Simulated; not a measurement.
SrGa₂H₂: energy from the work of forces and stress

```yaml
crystal:
  lattice:
    - [4.39320, 0.00000, 0.00000]
    - [-2.19660, 3.80462, 0.00000]
    - [0.00000, 0.00000, 4.69900]
  atoms:
    - { symbol: Sr, position: [0.00000, 0.00000, 0.00000] }
    - { symbol: Ga, position: [0.33333, 0.66667, 0.46560] }
    - { symbol: Ga, position: [0.66667, 0.33333, 0.53440] }
    - { symbol: H, position: [0.33333, 0.66667, 0.10670] }
    - { symbol: H, position: [0.66667, 0.33333, 0.89330] }
```

Level of theory: DFT PBEsol, scalar-relativistic, plane waves, PAW.

Plane waves to 420 eV, a k mesh through Γ of 9×9×8 on the computed 5-atom cell and Gaussian smearing (0.10 eV); no spin polarisation.

At the start the stress (GPa, compression positive, xx yy zz yz xz xy) is -1.96 -1.96 -1.42 0.00 0.00 0.00 and the forces (eV/Å) are Sr1 (0.00, 0.00, 0.00); Ga2 (0.00, 0.00, 0.07); Ga3 (0.00, 0.00, -0.07); H4 (0.00, 0.00, -0.10); H5 (0.00, 0.00, 0.10). Each variant moves atoms by u and then strains the cell by ε, so an atom ends at (r + u)(1 + ε); shears are tensor components, each standing twice in ε. The starting volume is 78.54 Å³.

Variant 1: no strain, moves (Å) Sr1 (-0.188, 0.085, -0.091). There the stress is -0.98 -1.58 -1.03 -0.33 0.54 -0.44 GPa and the forces (eV/Å) are Sr1 (0.61, -0.28, 0.21); Ga2 (-0.10, 0.03, -0.04); Ga3 (-0.21, 0.11, -0.19); H4 (-0.10, 0.03, -0.06); H5 (-0.20, 0.11, 0.07).

Variant 2: strain (xx yy zz yz xz xy, %) 0.11 0.11 1.61 0.00 0.00 0.00, moves (Å) Ga2 (0.000, 0.000, 0.192); Ga3 (0.000, 0.000, -0.192); H4 (0.000, 0.000, -0.139); H5 (0.000, 0.000, 0.139). There the stress is -1.83 -1.83 -8.11 0.00 0.00 0.00 GPa and the forces (eV/Å) are Sr1 (0.00, 0.00, 0.00); Ga2 (0.00, 0.00, -1.08); Ga3 (0.00, 0.00, 1.08); H4 (0.00, 0.00, 0.66); H5 (0.00, 0.00, -0.66).

Variant 3: strain (xx yy zz yz xz xy, %) 6.85 6.85 -2.15 0.00 0.00 0.00, moves (Å) Ga2 (0.000, 0.000, -0.084); Ga3 (0.000, 0.000, 0.084); H4 (0.000, 0.000, 0.044); H5 (0.000, 0.000, -0.044). There the stress is -8.67 -8.67 6.59 0.00 0.00 0.00 GPa and the forces (eV/Å) are Sr1 (0.00, 0.00, 0.00); Ga2 (0.00, 0.00, 1.94); Ga3 (0.00, 0.00, -1.94); H4 (0.00, 0.00, -1.70); H5 (0.00, 0.00, 1.70).

Variant 4: strain (xx yy zz yz xz xy, %) -0.95 -0.95 2.05 0.00 0.00 0.00, moves (Å) Ga2 (0.000, 0.000, 0.273); Ga3 (0.000, 0.000, -0.273); H4 (0.000, 0.000, -0.286); H5 (0.000, 0.000, 0.286). There the stress is -0.49 -0.49 -8.64 0.00 0.00 0.00 GPa and the forces (eV/Å) are Sr1 (0.00, 0.00, 0.00); Ga2 (0.00, 0.00, -0.71); Ga3 (0.00, 0.00, 0.71); H4 (0.00, 0.00, 0.32); H5 (0.00, 0.00, -0.32).

Problem. Estimate each change of free energy from forces and stresses by the trapezoid rule along the path (r + tu)(1 + tε), t from 0 to 1, and compare with the computed change.

Solution. The derivative of the energy along the path is −F·u(1 + tε) for the atoms and −V σ(1 + tε)⁻¹ : ε for the cell, with F, σ and V taken at t (σ positive in compression; 1 eV/Å³ = 160.2 GPa). Averaging t = 0 and t = 1 gives, in meV per atom:
```tsv
variant	work on atoms	work on cell	sum	computed
1	15.9	0.0	15.9	15.0
2	55.4	8.0	63.4	93.7
3	48.6	80.4	129.0	129.7
4	48.7	7.6	56.4	157.8
```

The rule is exact for a quadratic energy surface and overshoots a term ct³ by c/2, so the difference between the last two columns measures the net anharmonic part along the path (terms of opposite sign can cancel, and the finite basis adds a little): 1 to 64 % here. The largest difference belongs to a path far outside the harmonic range.

Cost: 5 timed runs behind this (PBEsol single point; inputs of 5 atoms) took 7.9 to 56 s of wall time each (median 8.2 s), on one thread (processor not recorded). The program was a development build.
